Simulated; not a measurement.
# SiO2: energy above lowest point and pressure against volume scale

All results are calculated. Free energy against uniform scaling of the volume at fixed shape and fractions; periodic cell, basis, potentials, k mesh and filling as listed.

The cell before it is scaled or strained (space group P3_221, No. 154):
```
SiO2
1.0
      4.9164     0.0000     0.0000
     -2.4582     4.2577     0.0000
      0.0000     0.0000     5.4084
Si O
3 6
Direct
  0.46973 0.00000 0.66667
  0.00000 0.46973 0.33333
  0.53027 0.53027 0.00000
  0.41354 0.26758 0.78558
  0.73242 0.14596 0.45225
  0.85404 0.58646 0.11891
  0.26758 0.41354 0.21442
  0.14596 0.73242 0.54775
  0.58646 0.85404 0.88109
```

Settings of every row: functional PBE; dispersion none; potentials PAW; wave cutoff 517.02 eV; density cutoff 2068.1 eV; k mesh 5x5x4; k shift 0x0x0; occupations fixed; smearing width 0 eV; spin none.

| row | volume scale | V (Å³/atom) | energy above lowest point (meV/atom) | pressure (GPa) |
| --- | --- | --- | --- | --- |
| 1 | 0.92 | 11.573 | 112.6 | 27.44 |
| 2 | 0.9467 | 11.909 | 63.5 | 19.68 |
| 3 | 0.9733 | 12.243 | ? | ? |
| 4 | 1 | 12.579 | 8.9 | 6.93 |
| 5 | 1.0267 | 12.915 | 0 | 1.7 |
| 6 | 1.0533 | 13.25 | 1.3 | -2.88 |
| 7 | 1.08 | 13.585 | 11.7 | -6.89 |

Question: what energy above lowest point and pressure should row 3 give?

Worked fit of energy above lowest point. Take u = (V_r/V)^(2/3) − 1 with V_r = 12.747 Å³ an atom, which is twice the finite (Eulerian) strain; such expansions in the strain, on which the Birch-Murnaghan equation of state is built, carry the rest volume and the bulk modulus. The shown rows have u = 0.06653, 0.04638, 0.00888, -0.00869, -0.02547, -0.04156. Least squares give energy above lowest point = 3.09 + 505.9 × u + 17145 × u² meV/atom; a straight line predicts inner rows, each left out in turn, worse (root mean square 19 against 0.064 meV/atom). The rows lie off it by 0.0, 0.1, 0.0, 0.0, 0.0, 0.0. Its lowest point lies at u = -0.0148, or V = 13.03 Å³ an atom, and the curvature there gives the bulk modulus at fixed shape and fractions, B = (4/9)(1 + u)² E″(u)/V = 182 GPa. Letting shape and atoms relax would as a rule lower it, by much in layered, chain or molecular crystals. The withheld row has u = 0.02726, so the fit gives 3.09 + 505.9 × (0.02726) + 17145 × (0.02726)² = 29.6 meV/atom.

The calculation gave 29.5 meV/atom. The fit lies 0.1 meV/atom (0.089 % of the column's range) above it, one unit of the last digit.

Worked fit of pressure. Take u = (V_r/V)^(2/3) − 1 with V_r = 12.747 Å³ an atom, which is twice the finite (Eulerian) strain; such expansions in the strain, on which the Birch-Murnaghan equation of state is built, carry the rest volume and the bulk modulus. The shown rows have u = 0.06653, 0.04638, 0.00888, -0.00869, -0.02547, -0.04156. Least squares give pressure = 4.23 + 297.84 × u + 743.6 × u² + 354 × u³ GPa; a parabola predicts inner rows, each left out in turn, worse (root mean square 0.018 against 0.0055 GPa). All shown rows lie on it to the printed digit. The pressure vanishes at u = -0.0147, or V = 13.03 Å³ an atom, and there the bulk modulus at fixed shape and fractions is B = −V dP/dV = (2/3)(1 + u) dP/du = 181 GPa. Letting shape and atoms relax would as a rule lower it, by much in layered, chain or molecular crystals. The withheld row has u = 0.02726, so the fit gives 4.23 + 297.84 × (0.02726) + 743.6 × (0.02726)² + 354 × (0.02726)³ = 12.91 GPa.

The calculation gave 12.88 GPa. The fit lies 0.03 GPa (0.087 % of the column's range) above it; its largest miss of a shown row is 0.00 GPa.

Time and hardware: 7 timed runs behind this (inputs of 9 atoms) needed 5.6 to 6.1 s of wall time each (median 5.7 s), on one thread of Arm Neoverse V1. The hosts were shared with other jobs. The program was a development build.
